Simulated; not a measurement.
TiMn2: competing structures

Level of theory: DFT PBE, scalar-relativistic, plane waves, PAW. All cells share a 420 eV cutoff and Γ-centred k meshes spaced at most about 0.3 Å⁻¹ (about 0.25 or finer for metals, 2π included). Spin is collinear in cells that carry moments; the others ran without spin or lost their moments.

Formation energies are uncorrected and refer to the elements' standard structures at the same level.

Temperature and zero-point effects are left out. Larger cells and other orderings weren't all tried, so the list isn't exhaustive. The magnetic state reached may not be the lowest.

Invented guesses and database cells were relaxed alike, and ends that match in structure, energy and magnetic state were merged. ΔE counts from the first row. Coordination counts all near atoms (those within 1.25 times the shortest distance at each site; a plus sign parts nearer from farther groups; a slash parts the counts of unlike sites). The ends were matched against large subsets of the Crystallography Open Database and the Materials Project, so a missing match doesn't prove that a structure is unreported.

```json
{"#": "1", "reached from": "a cell as deposited in COD", "type and space group": "hexagonal Laves (C14), P6_3/mmc (No. 194)", "atoms": "12", "Å³/atom": "12.6", "coordination": "Ti 16, Mn 6+6", "ΔE (meV/atom)": "0", "gap on mesh (eV)": "0.00", "moments": "none", "in databases": "COD"}
{"#": "2", "reached from": "random cell", "type and space group": "Immm (No. 71)", "atoms": "3", "Å³/atom": "14.3", "coordination": "Ti 10, Mn 11", "ΔE (meV/atom)": "574", "gap on mesh (eV)": "0.00", "moments": "opposed, unequal moments (Ti +0.6, Mn -2.6 μB)", "in databases": "no match"}
{"#": "3", "reached from": "random cell", "type and space group": "P4/mmm (No. 123)", "atoms": "6", "Å³/atom": "14.5", "coordination": "Ti 1+4, Mn 4/6/4+4", "ΔE (meV/atom)": "780", "gap on mesh (eV)": "0.00", "moments": "none", "in databases": "no match"}
{"#": "4", "reached from": "random cell", "type and space group": "I4_1/amd (No. 141)", "atoms": "6", "Å³/atom": "19.6", "coordination": "Ti 4+2, Mn 2+2", "ΔE (meV/atom)": "1406", "gap on mesh (eV)": "0.00", "moments": "opposed, unequal moments (Mn +3.1, Ti -0.9 μB)", "in databases": "no match"}
```

The lowest: Space group P6_3/mmc (No. 194), hexagonal, a = 4.730 Å, c = 7.814 Å. Around Ti lie 12 Mn at 2.77–2.78 Å and 4 Ti at 2.90–2.92 Å; Mn on a site of symmetry mm2 is surrounded by 6 Mn at 2.29–2.44 Å and 6 Ti at 2.78 Å; around Mn on a site of symmetry -3m lie 6 Mn at 2.41 Å and 6 Ti at 2.77 Å. Its energy over the elements is −0.26 eV/atom. It is a structure that the Crystallography Open Database (COD) lists.

```
Ti Mn
1.0
     4.72984    0.00000    0.00000
    -2.36492    4.09616    0.00000
     0.00000    0.00000    7.81389
Ti Mn
4 8
Direct
  0.33333 0.66667 0.43686
  0.66667 0.33333 0.93686
  0.66667 0.33333 0.56314
  0.33333 0.66667 0.06314
  0.65541 0.82771 0.75000
  0.34459 0.17229 0.25000
  0.82771 0.17229 0.25000
  0.17229 0.34459 0.75000
  0.17229 0.82771 0.75000
  0.82771 0.65541 0.25000
  0.00000 0.00000 0.50000
  0.00000 0.00000 0.00000
```

The second: Space group Immm (No. 71), orthorhombic, a = 2.654 Å, b = 4.351 Å, c = 7.429 Å. Ti has 8 Mn at 2.58–2.68 Å and 2 Ti at 2.65 Å; Mn is surrounded by 4 Ti at 2.58–2.68 Å and 7 Mn at 2.65–2.78 Å. Counting all near atoms, the first has Ti 16, Mn 6+6 and the second has Ti 10, Mn 11. Shaken at random and relaxed again, row 1 came back. Cells without such a test can be saddle points. Some types were kept out of the candidates beforehand, so the set may lack a known form.
